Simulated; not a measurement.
SrZnAsF: short molecular dynamics at 450 K

Level of theory: DFT PBE, scalar-relativistic, plane waves, PAW. The runs took a 420 eV cutoff, a shifted (0.5, 0.5, 0.5 steps) 2×2×2 mesh and Fermi–Dirac smearing (0.039 eV). The mesh is coarse. No spin polarisation.

16 atoms, starting at 1.01 times the perfect crystal's volume (space group P4/nmm, the cell as given, not relaxed at this level); Langevin thermostat at 450 K (friction 0.005 fs⁻¹), fixed cell; 38 steps of 2 fs. The run is short and not equilibrated.

First frame:

```
Sr Zn As F
1.0
     4.16774   -4.16774    0.00000
     4.16774    4.16774    0.00000
     0.00000    0.00000    9.20535
Sr Zn As F
4 4 4 4
Direct
  0.75000 0.25000 0.84619
  0.25000 0.75000 0.84619
  0.25000 0.25000 0.15381
  0.75000 0.75000 0.15381
  0.00000 0.50000 0.50000
  0.50000 0.00000 0.50000
  0.00000 0.00000 0.50000
  0.50000 0.50000 0.50000
  0.75000 0.25000 0.32969
  0.25000 0.75000 0.32969
  0.25000 0.25000 0.67031
  0.75000 0.75000 0.67031
  0.00000 0.50000 0.00000
  0.50000 0.00000 0.00000
  0.00000 0.00000 0.00000
  0.50000 0.50000 0.00000
```

- Mean temperature over the second half: 194 K
- Mean pressure over the second half (kinetic part included): 0.2 GPa
- Mean potential energy above the perfect crystal (as given, at volume ratio 1; besides heat the difference comes from the crystal's own forces of up to 0.11 eV/Å; its own run had another smearing, without effect beside its gap): 34 meV/atom
- Mean-square drift of As from first to last step (mean shift of all atoms removed): 0.02 Å²
- Mean-square drift of F from first to last step (mean shift of all atoms removed): 0.01 Å²
- Mean-square drift of Sr from first to last step (mean shift of all atoms removed): 0.03 Å²
- Mean-square drift of Zn from first to last step (mean shift of all atoms removed): 0.01 Å²

Pair distribution functions g(r), second half of the run, up to half the cell's height:

```
r (Å) As-Zn F-F  F-Sr Zn-Zn
 2.25    0.0  0.0   0.0    0.0
 2.35    0.0  0.0   3.3    0.0
 2.45    7.8  0.0  15.2    0.0
 2.55   17.0  0.0  10.6    0.0
 2.65   10.4  0.0   5.8    0.0
 2.75    3.1  0.0   3.7    0.4
 2.85    0.0  2.4   0.9    6.3
```

Along the run (potential energy from its first value; pressure with the kinetic part):

| t (fs) | T (K) | ΔE_pot (meV/atom) | P (GPa) |
| --- | --- | --- | --- |
| 0.0 | 422 | 0.0 | -0.8 |
| 2.0 | 398 | 0.2 | -0.8 |
| 4.0 | 379 | 0.7 | -0.8 |
| 6.0 | 385 | 1.6 | -0.7 |
| 8.0 | 358 | 2.8 | -0.7 |
| 10.0 | 326 | 4.2 | -0.7 |
| 12.0 | 317 | 5.8 | -0.7 |
| 14.0 | 311 | 7.6 | -0.6 |
| 16.0 | 278 | 9.4 | -0.6 |
| 18.0 | 271 | 11.1 | -0.5 |
| 20.0 | 285 | 13.0 | -0.5 |
| 22.0 | 282 | 14.8 | -0.4 |
| 24.0 | 262 | 16.7 | -0.4 |
| 26.0 | 245 | 18.6 | -0.4 |
| 28.0 | 234 | 20.4 | -0.3 |
| 30.0 | 227 | 22.3 | -0.3 |
| 32.0 | 218 | 24.1 | -0.2 |
| 34.0 | 209 | 25.9 | -0.2 |
| 36.0 | 205 | 27.6 | -0.1 |
| 38.0 | 182 | 29.2 | -0.1 |
| 40.0 | 190 | 30.7 | -0.1 |
| 42.0 | 191 | 32.0 | 0.0 |
| 44.0 | 170 | 33.3 | 0.0 |
| 46.0 | 155 | 34.3 | 0.0 |
| 48.0 | 155 | 35.1 | 0.1 |
| 50.0 | 157 | 35.7 | 0.1 |
| 52.0 | 145 | 36.2 | 0.1 |
| 54.0 | 157 | 36.4 | 0.2 |
| 56.0 | 154 | 36.4 | 0.2 |
| 58.0 | 163 | 36.3 | 0.2 |
| 60.0 | 174 | 36.0 | 0.2 |
| 62.0 | 189 | 35.5 | 0.2 |
| 64.0 | 200 | 34.9 | 0.3 |
| 66.0 | 206 | 34.1 | 0.3 |
| 68.0 | 232 | 33.2 | 0.3 |
| 70.0 | 245 | 32.2 | 0.3 |
| 72.0 | 248 | 31.1 | 0.3 |
| 74.0 | 277 | 30.1 | 0.3 |
| 76.0 | 280 | 29.2 | 0.3 |

Wall times with 16 atoms in the input: PBE single point, 3.2 s; PBE dynamics run, 83 s. They ran on 4 threads (processor not recorded). Launch command: `dft run input.yaml --threads 4 --pin off --max-ram 5120MiB --backend cpu --events-out ev --progress --plain --runs-dir out`. This isn't a like-for-like benchmark. The program was a development build.
